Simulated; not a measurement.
Li₂Ti₃O₇: field gradients at two levels of theory

Cell: a computed structure from the Materials Project (it need not be an observed phase), taken as it stands.

Space group P2_1/m (No. 11); a = 7.8463, b = 3.7950, c = 9.3304 Å, β = 99.26°.

| site | Wyckoff | site symmetry | x | y | z |
| --- | --- | --- | --- | --- | --- |
| Li1 | 2e | m | 0.3018 | 0.7500 | 0.4148 |
| Li2 | 2e | m | 0.5093 | 0.7500 | 0.8567 |
| Ti5 | 2e | m | 0.1574 | 0.2500 | 0.9758 |
| Ti6 | 2e | m | 0.0437 | 0.2500 | 0.2781 |
| Ti7 | 2e | m | 0.2747 | 0.2500 | 0.6690 |
| O11 | 2e | m | 0.0905 | 0.7500 | 0.9482 |
| O12 | 2e | m | 0.9924 | 0.7500 | 0.2498 |
| O13 | 2e | m | 0.1810 | 0.2500 | 0.4524 |
| O14 | 2e | m | 0.2084 | 0.7500 | 0.6740 |
| O15 | 2e | m | 0.3564 | 0.2500 | 0.8991 |
| O16 | 2e | m | 0.2398 | 0.2500 | 0.1706 |
| O17 | 2e | m | 0.4890 | 0.2500 | 0.6528 |

One atom of each set is listed.

First run. Level of theory: DFT, PBE, plane waves and PAW, scalar-relativistic, 420 eV cutoff, Γ-centred 3×6×3 k-points, Fermi–Dirac smearing 0.02 eV.

```csv
site,V_zz (10²¹ V/m²),η
Li1,0.27,0.84
Li2,-0.13,0.83
Ti5,-3.11,0.47
Ti6,2.72,0.37
Ti7,5.17,0.35
O11,2.39,0.29
O12,1.47,0.41
O13,-1.77,0.35
O14,-1.57,0.57
O15,-2.73,0.77
O16,-1.89,0.72
O17,-2.47,0.34
```

Second run. The same atoms and settings, except that the functional is r2SCAN and the cutoff is 500 eV.

**Question.** Given the first result, estimate the second.

**Answer.** 

```
site   V_zz     η  change of V_zz
 Li1   0.27  0.88            0.00
 Li2  -0.13  0.87            0.00
 Ti5  -2.94  0.51           +0.17
 Ti6   2.68  0.32           -0.04
 Ti7   5.05  0.30           -0.12
 O11   2.47  0.27           +0.08
 O12   1.59  0.50           +0.12
 O13  -1.74  0.51           +0.03
 O14  -1.77  0.47           -0.20
 O15  -2.52  0.85           +0.21
 O16  -1.81  0.83           +0.08
 O17  -2.23  0.49           +0.24
```

The largest change of V_zz is on O17, from -2.47 to -2.23. In per cent, |V_zz| changes by -5 to -1 on Ti, -10 to +13 on O (all sites that start above 0.5). Where |V_zz| stays above 0.1, η moves most on O13, from 0.35 to 0.51.

With these PAW files V_zz is typically within 2 to 3 % of all-electron values, but misses above 10 % occur on Li.
For the first run: The largest force is 0.6 eV/Å, so the atoms aren't at the calculated equilibrium and relaxing them would move these values.
For the second run: At this cell the r2SCAN pressure is -6 GPa, so with r2SCAN the cell would shrink if it were relaxed. The entry's cell may itself be off. The largest force is 1.0 eV/Å, so the atoms aren't at the calculated equilibrium and relaxing them would move these values.

Timing: of two timed runs behind this (inputs of 24 atoms), the shorter took 76 s of wall time and the longer 2.2 min, on one thread of Arm Neoverse V1. Launch command: `dft run input.yaml --threads 1 --pin off --max-ram 2560MiB --backend cpu --events-out ev --progress --plain --runs-dir out`. The hosts were shared, and the program was a development build.
